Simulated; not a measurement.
Input, command and steps of a relaxation.

```yaml
crystal:
  lattice:
    - [6.1119965873, 0.0, 0.0]
    - [0.0, 3.9189300685, 0.0]
    - [0.0, 0.0, 6.2681664518]
  atoms:
    - { symbol: Sn, position: [0.8118082916, 0.75, 0.5960660632] }
    - { symbol: Sn, position: [0.1881917084, 0.25, 0.4039339368] }
    - { symbol: Sn, position: [0.6881917084, 0.25, 0.0960660632] }
    - { symbol: Sn, position: [0.3118082916, 0.75, 0.9039339368] }
    - { symbol: Pd, position: [0.9877644907, 0.75, 0.1855142268] }
    - { symbol: Pd, position: [0.0122355093, 0.25, 0.8144857732] }
    - { symbol: Pd, position: [0.5122355093, 0.25, 0.6855142268] }
    - { symbol: Pd, position: [0.4877644907, 0.75, 0.3144857732] }
basis:
  ecutwfc: 420
kpoints:
  mp_grid: { grid: [6, 10, 6] }
hamiltonian:
  xc: pbe
scf:
  occupations: { method: gaussian, width: 0.1 }
output:
  forces: true
  stress: true
  eigenvalues: true
relax:
  adjacent_minimum: "off"
  f_tol: 0.01
  max_steps: 30
  cell: { stress_tol: 0.1, fix: [volume] }
```

```bash
dft run input.yaml --threads 2 --pin off --max-ram 5120MiB --backend cpu --events-out ev --progress --plain --runs-dir out
```

All numbers below come from DFT PBE, scalar-relativistic, plane waves, PAW.

The volume is held at 0.94 times that of the relaxed cell.

Of 6 frames 5 are shown, positions in Å and forces in eV/Å; the SCF threshold varies from step to step. Steps run on the plane waves of an earlier cell, with a Pulay correction in the pressure. The basis is chosen afresh for the last frame, the zero of the energies, and at times for earlier ones too; energy and pressure step there, also at an unchanged geometry.

```xyz
8
Lattice="6.1120 0.0000 0.0000 0.0000 3.9189 0.0000 0.0000 0.0000 6.2682" Properties=species:S:1:pos:R:3:forces:R:3 pbc="T T T" step=1 free_energy_over_end_meV_per_atom=0.76 pressure_GPa=7.37
Sn    4.9618    2.9392    3.7362    0.0645    0.0000    0.0138
Sn    1.1502    0.9797    2.5319   -0.0645    0.0000   -0.0138
Sn    4.2062    0.9797    0.6022   -0.0645    0.0000    0.0138
Sn    1.9058    2.9392    5.6660    0.0645    0.0000   -0.0138
Pd    6.0372    2.9392    1.1628   -0.0423    0.0000   -0.0340
Pd    0.0748    0.9797    5.1053    0.0423    0.0000    0.0340
Pd    3.1308    0.9797    4.2969    0.0423    0.0000   -0.0340
Pd    2.9812    2.9392    1.9712   -0.0423    0.0000    0.0340
8
Lattice="6.1107 0.0000 0.0000 0.0000 3.9332 0.0000 0.0000 0.0000 6.2467" Properties=species:S:1:pos:R:3:forces:R:3 pbc="T T T" step=2 free_energy_over_end_meV_per_atom=0.40 pressure_GPa=6.90
Sn    4.9890    2.9499    3.7295   -0.0479    0.0000    0.0215
Sn    1.1217    0.9833    2.5172    0.0479    0.0000   -0.0215
Sn    4.1771    0.9833    0.6062    0.0479    0.0000    0.0215
Sn    1.9336    2.9499    5.6405   -0.0479    0.0000   -0.0215
Pd    6.0193    2.9499    1.1346    0.0258    0.0000    0.0339
Pd    0.0914    0.9833    5.1121   -0.0258    0.0000   -0.0339
Pd    3.1467    0.9833    4.2579   -0.0258    0.0000    0.0339
Pd    2.9640    2.9499    1.9888    0.0258    0.0000   -0.0339
8
Lattice="6.1277 0.0000 0.0000 0.0000 3.9324 0.0000 0.0000 0.0000 6.2307" Properties=species:S:1:pos:R:3:forces:R:3 pbc="T T T" step=3 free_energy_over_end_meV_per_atom=0.05 pressure_GPa=7.02
Sn    4.9910    2.9493    3.7235    0.0104    0.0000    0.0082
Sn    1.1367    0.9831    2.5072   -0.0104    0.0000   -0.0082
Sn    4.2005    0.9831    0.6082   -0.0104    0.0000    0.0082
Sn    1.9272    2.9493    5.6226    0.0104    0.0000   -0.0082
Pd    6.0412    2.9493    1.1382    0.0003    0.0000    0.0195
Pd    0.0865    0.9831    5.0926   -0.0003    0.0000   -0.0195
Pd    3.1503    0.9831    4.2535   -0.0003    0.0000    0.0195
Pd    2.9773    2.9493    1.9772    0.0003    0.0000   -0.0195
8
Lattice="6.1180 0.0000 0.0000 0.0000 3.9434 0.0000 0.0000 0.0000 6.2231" Properties=species:S:1:pos:R:3:forces:R:3 pbc="T T T" step=4 free_energy_over_end_meV_per_atom=0.03 pressure_GPa=6.99
Sn    4.9847    2.9576    3.7233    0.0017    0.0000    0.0057
Sn    1.1333    0.9859    2.4997   -0.0017    0.0000   -0.0057
Sn    4.1923    0.9859    0.6118   -0.0017    0.0000    0.0057
Sn    1.9257    2.9576    5.6113    0.0017    0.0000   -0.0057
Pd    6.0311    2.9576    1.1371   -0.0027    0.0000    0.0106
Pd    0.0869    0.9859    5.0860    0.0027    0.0000   -0.0106
Pd    3.1459    0.9859    4.2487    0.0027    0.0000    0.0106
Pd    2.9721    2.9576    1.9744   -0.0027    0.0000   -0.0106
8
Lattice="6.1264 0.0000 0.0000 0.0000 3.9428 0.0000 0.0000 0.0000 6.2156" Properties=species:S:1:pos:R:3:forces:R:3 pbc="T T T" step=6 free_energy_over_end_meV_per_atom=0.00 pressure_GPa=6.99
Sn    4.9907    2.9571    3.7201    0.0014    0.0000    0.0013
Sn    1.1357    0.9857    2.4955   -0.0014    0.0000   -0.0013
Sn    4.1989    0.9857    0.6123   -0.0014    0.0000    0.0013
Sn    1.9275    2.9571    5.6034    0.0014    0.0000   -0.0013
Pd    6.0390    2.9571    1.1363   -0.0020    0.0000    0.0023
Pd    0.0873    0.9857    5.0793    0.0020    0.0000   -0.0023
Pd    3.1505    0.9857    4.2441    0.0020    0.0000    0.0023
Pd    2.9758    2.9571    1.9715   -0.0020    0.0000   -0.0023
```

Time: 3.9 min on 2 threads of Arm Neoverse V2, with other jobs on the host, peak memory 0.99 GiB.